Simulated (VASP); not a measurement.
Runs of VASP 6.6.1 on CrBr2. Symmetry: C2/m, No. 12, monoclinic system. Conventional cell: a = 7.489 Å, b = 3.662 Å, c = 6.507 Å, α = 90.00°, β = 96.41°, γ = 90.00°. Br (site symmetry m) has 2 Cr at 2.55 Å as nearest neighbours. Cr (site symmetry 2/m) is surrounded by 4 Br at 2.55 Å. The cell is a database's computed one.

```csv
task,level,k mesh,smearing,gap on the mesh (eV),pressure (GPa),moment (μB),largest force (eV/Å)
band structure,MS2,6 × 6 × 3,fermi-dirac 0.05 eV,1.39,(c),4.00,0.20
single point,PBE,8 × 8 × 4,gaussian 0.012 eV,0.49,(b),4.00,0.13
band structure,revTPSS,6 × 6 × 3,fermi-dirac 0.05 eV,0.82,-1.1,4.00,(a)
band structure,TPSS,6 × 6 × 3,fermi-dirac 0.05 eV,0.82,-0.4,4.00,0.15
```

Alike in all rows: potentials or basis VASP PAW PBE potentials, release 64 (Br, Cr_pv); spin collinear, ferromagnetic start; cell as given; cutoff (eV) 520.

Q: Estimate the missing entries.

A: (a) 0.18; (b) -0.2; (c) -1.0.

Caveats: the PAW data sets were made with another functional, which shifts forces and pressure a little (some runs); the mesh misses the band edges, which the band path finds closer together (some runs); this functional lacks dispersion, which binds the layers, so the pressure and a relaxed spacing across them are unreliable (some runs).

A k mesh can miss the band edges, and the runs leave out spin-orbit coupling on Br.

Wall-clock times with 3 atoms in the input: PBE single point, 6.8 min; TPSS band structure, 14 min; revTPSS band structure, 17 min; MS2 band structure, 25 min. They ran on one MPI rank of Intel Xeon Platinum 8488C (Sapphire Rapids). Launch command: `mpirun -np 1 vasp_std > vasp.out`. The times give a sense of scale, and aren't a controlled comparison. The hosts were shared with other jobs.
